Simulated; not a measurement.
**LuBi2O4Cl (P4/mmm) by several functionals**

All numbers come from an electronic-structure code. Calculated for a static, non-magnetic cell.

Structure: an 8-atom cell of LuBi2O4Cl started from a crystallographic database, at its r2SCAN+rVV10 minimum. Space group P4/mmm (No. 123), tetragonal; conventional cell a = 3.817 Å, c = 8.844 Å, 16.11 Å³ an atom. Lu has 8 O at 2.33 Å; Bi has 4 O at 2.21 Å and 4 Cl at 3.33 Å; Cl has 8 Bi at 3.33 Å; O has 2 Bi at 2.21 Å and 2 Lu at 2.33 Å.

```
Lu Bi Cl O
1.0
     3.81737    0.00000    0.00000
     0.00000    3.81737    0.00000
     0.00000    0.00000    8.84354
Lu Bi Cl O
1 2 1 4
Direct
  0.00000 0.00000 0.00000
  0.50000 0.50000 0.72140
  0.50000 0.50000 0.27860
  0.00000 0.00000 0.50000
  0.50000 0.00000 0.84844
  0.00000 0.50000 0.84844
  0.50000 0.00000 0.15156
  0.00000 0.50000 0.15156
```

Gaps on the r2SCAN+rVV10 cell, each the least over its mesh and the special points:
```
  level  k mesh  gap (eV)      kind  edges  least direct gap (eV)
    PBE   6×6×4      1.32  indirect  M → Γ                   1.63
PBE+SOC   6×6×4      1.17  indirect  M → Γ                   1.46
 r2SCAN   6×6×4      1.79  indirect  M → Γ                   2.05
  HSE06   4×4×2      2.45  indirect  R → Γ                   2.72
   PBE0   4×4×2      3.14  indirect  R → Γ                   3.41
```
PBE: smearing of 0.02 eV; the others have fixed occupations.
Wave cutoffs: 420 eV, 500 eV (r2SCAN).

HSE06 gives an indirect gap of 2.45 eV, from R to Γ; the least direct gap is 2.72 eV at Γ. Spin-orbit coupling changes the PBE gap by -0.15 eV, to 1.17 eV.

r2SCAN covers 42 % of the step from PBE to HSE06. For gaps to 0.1 eV, spin-orbit coupling (up to 0.17 eV here) has to be included. All these functionals give a gap of the same kind, indirect.

r2SCAN (ground state on 6×6×4): ε∞: 5.35 along x and y, 4.80 along z. Born charges, averaged over directions: Lu +4.09, Bi +4.20, Cl -1.88, O -2.65 e.

Only the levels marked +SOC include spin-orbit coupling.

The meshes of the hybrids are coarse, so their gaps aren't converged to the digits shown.

Run times: 8 timed runs behind this (inputs of 8 atoms) needed 11 s to 3.2 min of wall time each (median 31 s), on 2 threads of AMD EPYC 7R13 (Zen 3), plus one NVIDIA H100 GPU for 3 of the runs. Among them: PBE band structure, 11 s on 2 threads; r2SCAN single point, 14 s on 2 threads; HSE06 single point, 33 s on one NVIDIA H100 GPU, with 2 threads; PBE0 single point, 76 s on one NVIDIA H100 GPU, with 2 threads; r2SCAN+rVV10 relaxation, 77 s on 2 threads. The times give a sense of scale, and aren't a controlled comparison. The hosts were shared, and the program was a development build.
